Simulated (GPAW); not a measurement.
# CaAlSiH (P3m1) in GPAW: convergence with plane-wave cutoff (eV)

Aim: find how far plane-wave cutoff (eV) must go before the results for CaAlSiH settle, at LDA. This setting moves, with any that are tied to it; all else stays.

Everything below comes from runs of GPAW 26.7.0. Logs are shortened: lines on timing, memory, paths and dates and some standing lists are left out, and cuts for length are marked. The log counts tension as positive stress, the text compression.

## 1. The structure

The structure is trigonal, space group P3m1 (No. 156). Conventional cell: a = 4.143 Å, b = 4.143 Å, c = 4.698 Å, α = 90.00°, β = 90.00°, γ = 120.00°. Ca (site symmetry 3m) has 3 H at 2.42 Å as nearest neighbours. Si (site symmetry 3m) is surrounded by 3 Al at 2.45 Å. Around Al (site symmetry 3m) lie 1 H at 1.75 Å. H (site symmetry 3m) has 1 Al at 1.75 Å as nearest neighbours.

The cell comes from a database or a generator and needn't be the stable form of this composition.

## 2. With plane-wave cutoff (eV) 200

run.py reads:

```python
from ase import Atoms
from ase.dft.bandgap import bandgap
from ase.io import write
from ase.units import GPa
from gpaw import GPAW, PW

atoms = Atoms(['Ca', 'Si', 'Al', 'H'],
              cell=[[4.1432802295, 0.0, 0.0],
                    [-2.0716401147, 3.5881859337, 0.0],
                    [0.0, 0.0, 4.698226]],
              scaled_positions=[[0.0, 0.0, 0.999921],
                                [0.3333333333, 0.6666666667, 0.565892],
                                [0.6666666667, 0.3333333333, 0.457112],
                                [0.6666666667, 0.3333333333, 0.083775]],
              pbc=True)

calc = GPAW(mode=PW(200),
            xc='LDA',
            kpts={'size': (6, 6, 5), 'gamma': True},
            occupations={'name': 'fermi-dirac', 'width': 0.05},
            nbands=20,
            convergence={'density': 1e-05, 'energy': 1e-05},
            maxiter=100,
            txt='gpaw.txt')
atoms.calc = calc
energy = atoms.get_potential_energy()
forces = atoms.get_forces()
stress = atoms.get_stress()
calc.write('gs.gpw')
write('result.traj', atoms)
print(f'Energy: {energy:.6f} eV')
print('Forces (eV/A):')
print(forces.round(4))
print('Stress (GPa):', (stress / GPa).round(3))
print('Fermi level:', round(calc.get_fermi_level(), 4), 'eV')
print(f'Gap: {bandgap(calc)[0]:.4f} eV, direct: {bandgap(calc, direct=True)[0]:.4f} eV')
```

Potentials or basis: the program's PAW data sets (release 1.2.1) made for this functional, pw.

Run with:

```
> OMP_NUM_THREADS=1 python run.py
```

Wall time 4.7 s (1 thread of Intel Xeon Platinum 8375C at 2.90GHz (Ice Lake), shared host); peak memory 0.13 GiB.

Results:

| Property | Result |
| --- | --- |
| Free energy | -16.8263 eV |
| Pressure | -4.4 GPa |
| Largest force | 0.127 eV/Å |
| Band gap on the k mesh | 0.44 eV, indirect (least direct gap 1.20 eV) |

## 3. With plane-wave cutoff (eV) 250

Edit run.py of step 2 so:

```diff
@@ -16,3 +16,3 @@
 
-calc = GPAW(mode=PW(200),
+calc = GPAW(mode=PW(250),
             xc='LDA',
```

Potentials or basis: the program's PAW data sets (release 1.2.1) made for this functional, pw.

Run with:

```
> OMP_NUM_THREADS=1 python run.py
```

Wall time 6 s (1 thread of Intel Xeon Platinum 8375C at 2.90GHz (Ice Lake), shared host); peak memory 0.13 GiB.

What came out:

| Quantity | Value |
| --- | --- |
| Free energy | -17.1227 eV |
| Pressure | -5.7 GPa |
| Largest force | 0.089 eV/Å |
| Band gap on the k mesh | 0.45 eV, indirect (least direct gap 1.20 eV) |

## 4. With plane-wave cutoff (eV) 300

Edit run.py of step 3 so:

```diff
@@ -16,3 +16,3 @@
 
-calc = GPAW(mode=PW(250),
+calc = GPAW(mode=PW(300),
             xc='LDA',
```

Run with:

```
> OMP_NUM_THREADS=1 python run.py
```

Wall time 8.3 s (1 thread of Intel Xeon Platinum 8375C at 2.90GHz (Ice Lake), shared host); peak memory 0.14 GiB.

What came out:

```yaml
Free_energy: -17.3977 eV
Pressure: -5.4 GPa
Largest_force: 0.069 eV/Å
Band_gap_on_the_k_mesh: 0.44 eV, indirect (least direct gap 1.20 eV)
```

## 5. With plane-wave cutoff (eV) 350

Edit run.py of step 4 so:

```diff
@@ -16,3 +16,3 @@
 
-calc = GPAW(mode=PW(300),
+calc = GPAW(mode=PW(350),
             xc='LDA',
```

Run with:

```
> OMP_NUM_THREADS=1 python run.py
```

Run time: 10 s. Hardware: 1 thread of Intel Xeon Platinum 8375C at 2.90GHz (Ice Lake), shared host; peak memory 0.14 GiB.

Results:

* Free energy: -17.5616 eV
* Pressure: -4.5 GPa
* Largest force: 0.057 eV/Å
* Band gap on the k mesh: 0.44 eV, indirect (least direct gap 1.20 eV)

## 6. With plane-wave cutoff (eV) 400

Edit run.py of step 5 so:

```diff
@@ -16,3 +16,3 @@
 
-calc = GPAW(mode=PW(350),
+calc = GPAW(mode=PW(400),
             xc='LDA',
```

Potentials or basis: the program's PAW data sets (release 1.2.1) made for this functional, pw.

Run with:

```
> OMP_NUM_THREADS=1 python run.py
```

Wall time 10 s (1 thread of Intel Xeon Platinum 8375C at 2.90GHz (Ice Lake), shared host); peak memory 0.15 GiB.

Results:

| Quantity | Value |
| --- | --- |
| Free energy | -17.6337 eV |
| Pressure | -3.9 GPa |
| Largest force | 0.050 eV/Å |
| Band gap on the k mesh | 0.45 eV, indirect (least direct gap 1.20 eV) |

## 7. With plane-wave cutoff (eV) 500

Edit run.py of step 6 so:

```diff
@@ -16,3 +16,3 @@
 
-calc = GPAW(mode=PW(400),
+calc = GPAW(mode=PW(500),
             xc='LDA',
```

Run with:

```
> OMP_NUM_THREADS=1 python run.py
```

Run time: 16 s. Hardware: 1 thread of Intel Xeon Platinum 8375C at 2.90GHz (Ice Lake), shared host; peak memory 0.17 GiB.

The run converged. Its results:

```
Free energy            : -17.6740 eV
Pressure               : -3.5 GPa
Largest force          : 0.046 eV/Å
Band gap on the k mesh : 0.45 eV, indirect (least direct gap 1.20 eV)
```

## 8. With plane-wave cutoff (eV) 600

Edit run.py of step 7 so:

```diff
@@ -16,3 +16,3 @@
 
-calc = GPAW(mode=PW(500),
+calc = GPAW(mode=PW(600),
             xc='LDA',
```

Run with:

```
> OMP_NUM_THREADS=1 python run.py
```

Run time: 19 s. Hardware: 1 thread of Intel Xeon Platinum 8375C at 2.90GHz (Ice Lake), shared host; peak memory 0.18 GiB.

It converged, with:

```yaml
Free_energy: -17.6834 eV
Pressure: -3.4 GPa
Largest_force: 0.044 eV/Å
Band_gap_on_the_k_mesh: 0.45 eV, indirect (least direct gap 1.20 eV)
```

## 9. With plane-wave cutoff (eV) 800

Edit run.py of step 8 so:

```diff
@@ -16,3 +16,3 @@
 
-calc = GPAW(mode=PW(600),
+calc = GPAW(mode=PW(800),
             xc='LDA',
```

Potentials or basis: the program's PAW data sets (release 1.2.1) made for this functional, pw.

Run with:

```
> OMP_NUM_THREADS=1 python run.py
```

It took 24 s on 1 thread of Intel Xeon Platinum 8375C at 2.90GHz (Ice Lake), shared host; peak memory 0.21 GiB.

The run converged. Its results:

```
Free energy            : -17.6884 eV
Pressure               : -3.4 GPa
Largest force          : 0.044 eV/Å
Band gap on the k mesh : 0.45 eV, indirect (least direct gap 1.20 eV)
```

## 10. With plane-wave cutoff (eV) 1000

Edit run.py of step 9 so:

```diff
@@ -16,3 +16,3 @@
 
-calc = GPAW(mode=PW(800),
+calc = GPAW(mode=PW(1000),
             xc='LDA',
```

Potentials or basis: the program's PAW data sets (release 1.2.1) made for this functional, pw.

Run with:

```
> OMP_NUM_THREADS=1 python run.py
```

gpaw.txt:

```text
__  _  _
 | _ |_)|_||  |
 |__||  | ||/\| - 26.7.0

Input parameters:
  mode=PW(ecut=1000.0),
  convergence={'density': 1e-05, 'energy': 1e-05},
  kpts=MonkhorstPack(size=(6, 6, 5), gamma=True),
  maxiter=100,
  nbands=20,
  occupations=Occupations(name='fermi-dirac', width=0.05),
  xc=XC(name='LDA')

Diagonalizing LCAO Hamiltonian
Converting LCAO to pw mode

       Ca
         Si
             Al

             H

Atoms  # Å, Bohr magnetons
|   | symbol |         x |        y |        z |    initial magnetic moments |
|---|--------|-----------|----------|----------|-----------------------------|
| 0 |     Ca |  0.000000 | 0.000000 | 4.697855 | ( 0.0000,  0.0000,  0.0000) |
| 1 |     Si | -0.000000 | 2.392124 | 2.658689 | ( 0.0000,  0.0000,  0.0000) |
| 2 |     Al |  2.071640 | 1.196062 | 2.147615 | ( 0.0000,  0.0000,  0.0000) |
| 3 |      H |  2.071640 | 1.196062 | 0.393594 | ( 0.0000,  0.0000,  0.0000) |

Unit cell  # Å
| periodic |         x |        y |        z |  lengths |     angles |
|----------|-----------|----------|----------|----------|------------|
|      yes |  4.143280 | 0.000000 | 0.000000 | 4.143280 |  90.000000 |
|      yes | -2.071640 | 3.588186 | 0.000000 | 4.143280 |  90.000000 |
|      yes |  0.000000 | 0.000000 | 4.698226 | 4.698226 | 120.000000 |

Number of symmetries: 6
Symmetry operations  # r_c * U_cc + t_c -> r_c
|   | kind |            matrix            |
|---|------|------------------------------|
| 0 |  σ   |  1, 1, 0,  0,-1, 0,  0, 0, 1 |
| 1 |  E   |  1, 0, 0,  0, 1, 0,  0, 0, 1 |
| 2 |  C3  |  0, 1, 0, -1,-1, 0,  0, 0, 1 |
| 3 |  σ   |  0,-1, 0, -1, 0, 0,  0, 0, 1 |
| 4 |  σ   | -1, 0, 0,  1, 1, 0,  0, 0, 1 |
| 5 |  C3  | -1,-1, 0,  1, 0, 0,  0, 0, 1 |

BZ-sampling:
  Number of BZ points: 180
  Number of IBZ points: 27

  Monkhorst-Pack size: [6, 6, 5]
  Monkhorst-Pack shift: [0.08333333333333333, 0.08333333333333333, 0.0]

K-points  # in reciprocal-cell coordinates
|     |                                coordinates |     weight |
|-----|--------------------------------------------|------------|
|   0 | (  0.00000000,   0.00000000,   0.00000000) | 0.00555556 |
|   1 | (  0.00000000,   0.00000000,   0.20000000) | 0.01111111 |
|   2 | (  0.00000000,   0.00000000,   0.40000000) | 0.01111111 |
|   3 | (  0.16666667,   0.00000000,  -0.40000000) | 0.03333333 |
|   4 | (  0.16666667,   0.00000000,  -0.20000000) | 0.03333333 |
|   5 | (  0.16666667,   0.00000000,   0.00000000) | 0.03333333 |
|   6 | (  0.16666667,   0.00000000,   0.20000000) | 0.03333333 |
|   7 | (  0.16666667,   0.00000000,   0.40000000) | 0.03333333 |
|   8 | (  0.33333333,  -0.16666667,   0.00000000) | 0.03333333 |
|   9 | (  0.33333333,  -0.16666667,   0.20000000) | 0.06666667 |
| ... |                                            |            |
|  26 | (  0.50000000,   0.50000000,   0.40000000) | 0.03333333 |

Plane wave coefficients: 5058
Cutoff: 1000.0 eV

Spin-components: 1 (collinear spins)
Bands:           20
Projectors:      18
Spin-degeneracy: 2
Datatype:        complex128

Parallelization:
  kpt:    1
  domain: 1
  band:   1

Density:
  Valence electrons: 18.0
  Components: 1
  Grid points: [32 32 35]
  Charge: 0.0  # |e|

Potential:
  Grid points: [32 32 35]

species:
  Ca:
    name:    Calcium
    Z:       20.0
    valence: 10
    core:    10
    charge:  0.0  # [|e|]
    compensation charges:
      type: gauss
      rc: 0.37  # [Å]
      lmax: 2
    cutoffs:
      filter: 2.10  # [Å]
      core: 1.17  # [Å]
    projectors
    | kind |    occ | energy [eV] | rcut [Å] |
    |------|--------|-------------|----------|
    |   3s |  2.000 |     -46.826 |    1.175 |
    |   4s |  2.000 |      -3.864 |    1.175 |
    |   3p |  6.000 |     -27.986 |    1.154 |
    |    p |        |      -0.774 |    1.154 |
    |    d |        |       0.000 |    0.937 |

    Using partial waves for Ca as LCAO basis

  Si:
    name:    Silicon
    Z:       14.0
    valence: 4
    core:    10
    charge:  0.0  # [|e|]
    compensation charges:
      type: gauss
      rc: 0.33  # [Å]
      lmax: 2
    cutoffs:
      filter: 1.86  # [Å]
      core: 2.06  # [Å]
    projectors
    | kind |    occ | energy [eV] | rcut [Å] |
    |------|--------|-------------|----------|
    |   3s |  2.000 |     -10.878 |    1.058 |
    |   3p |  2.000 |      -4.162 |    1.058 |
    |    s |        |      16.334 |    1.058 |
    |    p |        |      23.049 |    1.058 |
    |    d |        |       0.000 |    1.058 |

    Using partial waves for Si as LCAO basis

  Al:
    name:    Aluminium
    Z:       13.0
    valence: 3
    core:    10
    charge:  0.0  # [|e|]
    compensation charges:
      type: gauss
      rc: 0.34  # [Å]
      lmax: 2
    cutoffs:
      filter: 1.91  # [Å]
      core: 2.36  # [Å]
    projectors
    | kind |    occ | energy [eV] | rcut [Å] |
    |------|--------|-------------|----------|
    |   3s |  2.000 |      -7.830 |    1.085 |
    |   3p |  1.000 |      -2.783 |    1.085 |
    |    s |        |      19.382 |    1.085 |
    |    p |        |      24.428 |    1.085 |
    |    d |        |       0.000 |    1.085 |

    Using partial waves for Al as LCAO basis

  H:
    name:    Hydrogen
    Z:       1.0
    valence: 1
    core:    0
    charge:  0.0  # [|e|]
    compensation charges:
      type: gauss
      rc: 0.15  # [Å]
      lmax: 2
    cutoffs:
      filter: 0.85  # [Å]
      core: 0.53  # [Å]
    projectors
    | kind |    occ | energy [eV] | rcut [Å] |
    |------|--------|-------------|----------|
    |   1s |  1.000 |      -6.353 |    0.476 |
    |    s |        |      20.858 |    0.476 |
    |    p |        |       0.000 |    0.476 |

    Using partial waves for H as LCAO basis

Reference energy: -32915.676303  # eV

eigensolver:
  PPCG
  Converge bands: occupied
  niter=2

density mixing:
  MSR1-Mixer
  Pratt-step length: 0.05
  Maximum mixing coefficient: 0.75
  Old densities: 10
  SVD Regularization: 0.005
  Good broyden scale: 1.0
  Trust region scale: 1.0
  Backstep threshold: 4.0
  History deletion threshold: 6.0
  Fourier metric: weight=20.0, sigma=0.015

occupation numbers:
  Fermi-Dirac:
    width: 0.0500  # eV

poisson solver:
  ecut: 8000.0  # eV

xc functional:
  name: None

convergence criteria:
- Maximum integral of absolute [dens]ity change: 1e-05 electrons / valence electron
- Maximum [total energy] change in last 3 cyles: 1e-05 eV / valence electron
- Maximum integral of absolute [eigenst]ate change: 4e-08 eV^2 / valence electron
maximum number of iterations: 100

SCF iterations
|iter     | |      energy | eigst |  dens |
|---------|-|-------------|-------|-------|
|iter:   1| |  -18.060260 | +0.15 |       |
|iter:   2| |  -18.056838 | -1.41 | -0.97 |
|iter:   3| |  -17.788365 | -2.36 | -1.02 |
|iter:   4| |  -17.709845 | -2.95 | -1.34 |
|iter:   5| |  -17.689101 | -3.32 | -1.75 |
|iter:   6| |  -17.688822 | -4.86 | -2.45 |
|iter:   7| |  -17.688773 | -5.75 | -2.82 |
|iter:   8| |  -17.688770c| -6.61 | -3.38 |
|iter:   9| |  -17.688770c| -8.32c| -4.05 |
|iter:  10| |  -17.688770c| -8.26c| -4.62 |
|iter:  11| |  -17.688770c| -9.35c| -5.34c|

Converged in 11 steps
Energy contributions relative to reference atoms: (reference = -32915.676303)

Energy contributions:
  Kinetic:          15.799873
  Coulomb:         -11.083503
  Zero:             -0.600400
  External:          0.000000
  Xc:              -21.804607
  Entropy:          -0.000265
  Spinorbit:         0.000000
  ----------------------------
  Free energy:     -17.688902
  Extrapolated:    -17.688770

dipole moment: (-6.511452, -12.091110, 14.712488)  # |e|*Ang

Fermi level: 5.268
Eigenvalues  # (at kpt = [0.000, 0.000, 0.000])
| band index |      eig [eV] | occ [0-2] |
|------------|---------------|-----------|
|          0 |       -35.589 |     2.000 |
|          1 |       -16.933 |     2.000 |
|          2 |       -16.833 |     2.000 |
|          3 |       -16.833 |     2.000 |
|          4 |        -4.730 |     2.000 |
|          5 |         0.688 |     2.000 |
|          6 |         3.306 |     2.000 |
|          7 |         4.304 |     2.000 |
|          8 |         4.304 |     2.000 |
|          9 |         6.671 |     0.000 |
|         10 |         7.769 |     0.000 |
|         11 |         7.769 |     0.000 |
|         12 |         8.507 |     0.000 |
|         13 |         8.507 |     0.000 |
|         14 |         9.005 |     0.000 |
|         15 |         9.005 |     0.000 |
|         16 |         9.155 |     0.000 |
|        ... |               |           |
|         19 |        13.024 |     0.000 |

Gap: 0.450 eV
Transition (v -> c):
  (s=0, k=2, n=8, [0.00, 0.00, 0.40]) -> (s=0, k=24, n=9, [0.50, 0.50, 0.00])
Direct/indirect transitions are different
Direct gap: 1.200 eV
Transition at: (s=0, k=24, n=8, [0.50, 0.50, 0.00])

Forces  # eV/Ang
|       x |        y |        z |
|---------|----------|----------|
| 0.00000 |  0.00000 | -0.01150 |  # Ca   0
| 0.00000 | -0.00000 |  0.00751 |  # Si   1
| 0.00000 |  0.00000 |  0.04364 |  # Al   2
| 0.00000 | -0.00000 | -0.03968 |  # H    3

Stress tensor  # eV/Ang^3
|         x |         y |        z |
|-----------|-----------|----------|
|  0.021910 | -0.000000 | 0.000000 |
| -0.000000 |  0.021910 | 0.000000 |
|  0.000000 |  0.000000 | 0.019694 |

# Writing to gs.gpw (mode='')
```

Run time: 29 s. Hardware: 1 thread of Intel Xeon Platinum 8375C at 2.90GHz (Ice Lake), shared host; peak memory 0.26 GiB.

Results:

```yaml
Free_energy: -17.6889 eV
Pressure: -3.4 GPa
Largest_force: 0.044 eV/Å
Band_gap_on_the_k_mesh: 0.45 eV, indirect (least direct gap 1.20 eV)
```

## 11. The series at a glance

| plane-wave cutoff (eV) | energy less the tightest run, at zero smearing (meV/atom) | pressure (GPa) | largest force (eV/Å) | gap on the mesh (eV) | SCF cycles | CPU time (s) | peak memory (GiB) |
| --- | --- | --- | --- | --- | --- | --- | --- |
| 200 | 215.65 | -4.38 | 0.127 | 0.439 | 10 | 4.7 | 0.13 |
| 250 | 141.55 | -5.68 | 0.089 | 0.446 | 11 | 6 | 0.13 |
| 300 | 72.80 | -5.37 | 0.069 | 0.443 | 11 | 8.3 | 0.14 |
| 350 | 31.82 | -4.51 | 0.057 | 0.444 | 11 | 10 | 0.14 |
| 400 | 13.79 | -3.91 | 0.050 | 0.447 | 11 | 10 | 0.15 |
| 500 | 3.74 | -3.51 | 0.046 | 0.449 | 11 | 16 | 0.17 |
| 600 | 1.37 | -3.44 | 0.044 | 0.450 | 11 | 19 | 0.18 |
| 800 | 0.14 | -3.40 | 0.044 | 0.450 | 11 | 24 | 0.21 |
| 1000 | 0.00 | -3.39 | 0.044 | 0.450 | 11 | 29 | 0.26 |

Against the tightest run, the energy stays within 1 meV/atom from 800 on; the pressure stays within 0.1 GPa from 600 on; the largest force stays within 0.005 eV/Å from 500 on; the gap on the mesh stays within 0.01 eV from 250 on. The tightest run that finished is the yardstick and may itself not be fully converged.

Caveats: an odd mesh through Γ misses points on the zone boundary, where band edges often lie.
